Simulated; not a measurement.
Crystal: Ge.

```
Ge
1.0
    -0.02821    2.10200    2.11346
     2.07162   -0.03255    2.11780
     2.04296    2.07768   -0.00389
Ge
1
Direct
  0.00000 0.00000 0.00000
```

This isn't the form of Ge at room conditions, which is diamond.

The cell isn't the ideal one: cell sheared at random, sigma 0.01, atoms nudged by 0.01 Å.

```yaml
Program: an electronic-structure code
Task: relaxation of cell and atoms
Functional: BLYP
Dispersion: D3(BJ)
Potentials_or_basis: built-in PAW
Cutoff: "420 eV (not typed: the program's choice for these potentials)"
k_mesh: 11 × 11 × 11
Occupations: fermi-dirac, width 0.05 eV
Spin: no spin polarisation
```

At the start: volume 18.47 Å³/atom.

Where does the relaxation end?

It ends after 13 steps and the volume is 23.50 Å³/atom (+27.2 %); space group Fm-3m (No. 225, to 0.05 Å).

Step by step:
| step | energy change (eV) | largest force (eV/Å) | volume (Å³) |
| --- | --- | --- | --- |
| 1 | 0.0000 | 0.0000 | 18.47 |
| 2 | -0.0164 | 0.0000 | 19.93 |
| 3 | -0.0199 | 0.0000 | 20.21 |
| 4 | -0.1725 | 0.0000 | 22.30 |
| 5 | -0.1831 | 0.0000 | 25.13 |
| 6 | -0.2606 | 0.0000 | 23.54 |
| 7 | -0.2610 | 0.0000 | 23.49 |
| 8 | -0.2611 | 0.0000 | 23.47 |
| 9 | -0.2612 | 0.0000 | 23.47 |
| 10 | -0.2612 | 0.0000 | 23.48 |
| 11 | -0.2659 | 0.0000 | 23.48 |
| 12 | -0.2659 | 0.0000 | 23.50 |
| 13 | -0.2659 | 0.0000 | 23.50 |

Final structure:
```yaml
crystal:
  lattice:
    - [-0.00030, 2.27028, 2.28346]
    - [2.26622, -0.00042, 2.28355]
    - [2.26581, 2.26990, 0.00002]
  atoms:
    - { symbol: Ge, position: [0.00000, 0.00000, 0.00000] }
```

Caveat: the volume moved by over 15 %; the plane-wave basis is chosen anew once the cell has moved, so the energies of steps on either side of that aren't comparable; pairwise dispersion overbinds metals, which lowers pressure and volume; the PAW data sets come from PBE, with cores solved anew for the run's functional, which leaves a small shift of forces and pressure.

The BLYP+D3(BJ) cell relaxation behind this took 75 s (wall time) on 2 threads of Arm Neoverse V1, with a peak memory of 0.48 GiB. Launch command: `dft run input.yaml --threads 2 --pin off --max-ram 5632MiB --backend cpu --events-out ev --progress --plain --runs-dir out`. The host was shared, so the time is rough. The program was a development build.
